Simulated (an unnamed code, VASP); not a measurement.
# Two plane-wave programs on MgS3

The input INCAR:

```
SYSTEM = MgS3
PREC     = Accurate       ! precision mode
ENCUT    = 520            ! plane-wave cutoff, eV
EDIFF    = 1E-6           ! SCF threshold, eV
ISMEAR   = 0              ! smearing method
SIGMA    = 0.1            ! smearing width, eV
LREAL    = .FALSE.        ! projectors in reciprocal space
LASPH    = .TRUE.         ! aspherical terms in the spheres
NELM     = 100            ! most SCF steps
ALGO     = Normal         ! electronic algorithm
ISIF     = 2              ! what is computed and relaxed
LWAVE    = .FALSE.        ! write WAVECAR
LCHARG   = .FALSE.        ! write CHGCAR
GGA      = PS             ! functional
NBANDS   = 18             ! bands
```

File KPOINTS:

```
Automatic mesh
0
G
  10 10 12
  0 0 0
```

POSCAR

```
MgS3
1.0
    4.0335288191      0.0000000000      0.0000000000
    0.0000000000      4.8196254318      0.0000000000
    0.0000000000      0.0000000000      3.7709234399
Mg S
1 3
Direct
    0.0000000000      0.5000000000      0.0452369746
    0.5000000000      0.0000000000      0.5559113334
    0.0000000000      0.0000000000      0.2996198072
    0.5000000000      0.5000000000      0.7659028848
```

Input for the unnamed code:

```yaml
crystal:
  lattice:
    - [4.0335288191, 0.0, 0.0]
    - [0.0, 4.8196254318, 0.0]
    - [0.0, 0.0, 3.7709234399]
  atoms:
    - { symbol: Mg, position: [0.0, 0.5, 0.0452369746] }
    - { symbol: S, position: [0.5, 0.0, 0.5559113334] }
    - { symbol: S, position: [0.0, 0.0, 0.2996198072] }
    - { symbol: S, position: [0.5, 0.5, 0.7659028848] }
basis:
  ecutwfc: 420
kpoints:
  mp_grid: { grid: [10, 10, 12] }
hamiltonian:
  xc: pbesol
scf:
  occupations: { method: gaussian, width: 0.1 }
output:
  forces: true
  stress: true
  eigenvalues: true
```

Alike in both runs: task single point; functional PBEsol; k mesh 10 × 10 × 12; occupations gaussian, width 0.1 eV; no spin polarisation.

|  | VASP | unnamed code |
| --- | --- | --- |
| version | VASP 6.6.1 | unnamed code |
| potentials or method | VASP PAW PBE potentials, release 64 (Mg, S) | scalar-relativistic, plane waves, PAW |
| plane-wave cutoff (eV) | 520 | 420 |
| valence electrons in the cell | 20 | 28 |

|  | VASP | unnamed code | unnamed code less VASP |
| --- | --- | --- | --- |
| gap on the k mesh at the Fermi level (eV) | none | none | - |
| pressure (GPa) | 6.2 | 6.2 | +0.03 |
| largest component of the traceless stress (GPa) | 6.13 | 6.16 | +0.028 |
| rms of the force components (eV/Å) | 0.793 | 0.791 | -0.0017 |

Atom by atom the forces differ by 0.004 eV/Å (rms over components). A gap of «none» marks a metal or a gap that the smearing closes. With one functional, cell and mesh, what is left measures potentials, basis and numerics. The two sets of potentials don't hold the same shells in valence.

Caveats: the PAW data sets were made with another functional, which shifts forces and pressure a little (VASP).

Cost of the runs:

|  | unnamed code | VASP |
| --- | --- | --- |
| wall time | 93 s | not given |
| run on | 1 thread | 1 core |
| processor | not recorded | Intel Xeon 6975P-C (Granite Rapids) |
| launch command | `dft run input.yaml --threads 1 --pin off --max-ram 1331MiB --backend cpu --events-out ev --progress --plain --runs-dir out` | `mpirun -np 1 vasp_std > vasp.out` |

Each time is that of a single run on a shared host, so it is rough. A run may also have computed things that aren't shown. The unnamed code was a development build. These times show the scale of the cost.
